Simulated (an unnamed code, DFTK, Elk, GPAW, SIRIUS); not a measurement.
# Equation of state of Pt under PBEsol

It takes space group Im-3m (No. 229, cubic). Conventional cell: a = 3.168 Å, b = 3.168 Å, c = 3.168 Å, α = 90.00°, β = 90.00°, γ = 90.00°. Pt (site symmetry m-3m) is surrounded by 8 Pt at 2.74 Å.

This isn't the form of Pt at room conditions, which is fcc.

The cell was scaled at fixed shape and fractions and run with SIRIUS, PseudoDojo 0.4.1 PBEsol standard (scalar relativistic), cutoff 1152 eV; PBEsol, k mesh 12 × 12 × 12 on the cell of 1 atom, fermi-dirac occupations of 0.05 eV, no spin polarisation, no spin-orbit coupling. Energies are those that the program minimises, any entropy of the smearing included. For a metal such a mesh isn't converged to the digits shown.

| V (Å³/atom) | energy over the lowest row (meV/atom) |
| --- | --- |
| 14.9498 | 2.22 |
| 15.2678 | 0.00 |
| 15.5859 | 8.91 |
| 15.9040 | ? |
| 16.2221 | 54.77 |
| 16.5402 | 89.40 |
| 16.8582 | 130.49 |

Question: Fit the third-order Birch-Murnaghan form, give V0, B0 and B′, and predict the energy left open.

Answer: With y = (V0/V)^(2/3), E = E0 + (9 V0 B0/16) [(y - 1)³ B′ + (y - 1)² (6 - 4y)]. Least squares through the rows shown give V0 = 15.1673 Å³/atom, E0 = -0.58 meV, B0 = 278.9 GPa (1 eV/Å³ = 160.218 GPa) and B′ = 5.38, with a largest miss of 0.02 meV. At V = 15.9040 the form with these constants gives 27.58 meV; the run gave 27.58 meV an atom. Other set-ups at this level, from all their volumes (Å³/atom, GPa): DFTK, PseudoDojo SR PBEsol 0.4.1 standard (PBEsol): V0 15.167, B0 278.9; Elk, all-electron APW+lo, large basis: V0 15.199, B0 279.8; GPAW, PAW data sets generated for this functional: V0 15.168, B0 274.4; the unnamed code, all-electron LAPW, scalar-relativistic: V0 15.193, B0 277.8.

Wall-clock times: PBEsol equation of state in the unnamed code, 65 s on one thread. The hosts were shared with other jobs. The unnamed code was a development build.
